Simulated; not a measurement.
NbRh:

```
Rh Nb
1.0
     4.51000    0.00000    0.00000
     0.00000    2.81300    0.00000
     0.00000    0.00000    4.80800
Rh Nb
2 2
Direct
  0.75000 0.50000 0.32800
  0.25000 0.50000 0.67200
  0.75000 0.00000 0.81800
  0.25000 0.00000 0.18200
```

Base run:

- Program: an electronic-structure code
- Functional: r2SCAN
- Potentials or basis: built-in PAW
- Cutoff: 500 eV (not typed: the program's choice for these potentials)
- k mesh: 5 × 7 × 5
- Occupations: fermi-dirac, width 0.05 eV
- Spin: no spin polarisation
- Hubbard terms: Nb d U = 4 eV, Rh d U = 4 eV

Its results: band gap on the k mesh none (metal or under the smearing width); pressure 10.9 GPa; largest force 0.969 eV/Å.

Problem. The run is repeated on the same cell with these changes: hubbard terms from Nb d U = 4 eV, Rh d U = 4 eV to Nb d U = 6 eV, Rh d U = 6 eV. What comes out?

Solution. Band gap on the k mesh none (metal or under the smearing width); pressure 17.3 GPa; largest force 0.853 eV/Å.

Caveats: U without spin polarisation on a metal has little footing; the PAW data sets come from PBE, with cores solved anew for the run's functional, which leaves a small shift of forces and pressure; the U is typed as a test and isn't derived for this compound.

Two timed runs behind this (r2SCAN+U single point; inputs of 4 atoms) took 11 s of wall time each, on 2 threads of Arm Neoverse V2. Launch command: `dft run input.yaml --threads 2 --pin off --max-ram 5632MiB --backend cpu --events-out ev --progress --plain --runs-dir out`. The hosts were shared with other jobs. The program was a development build.
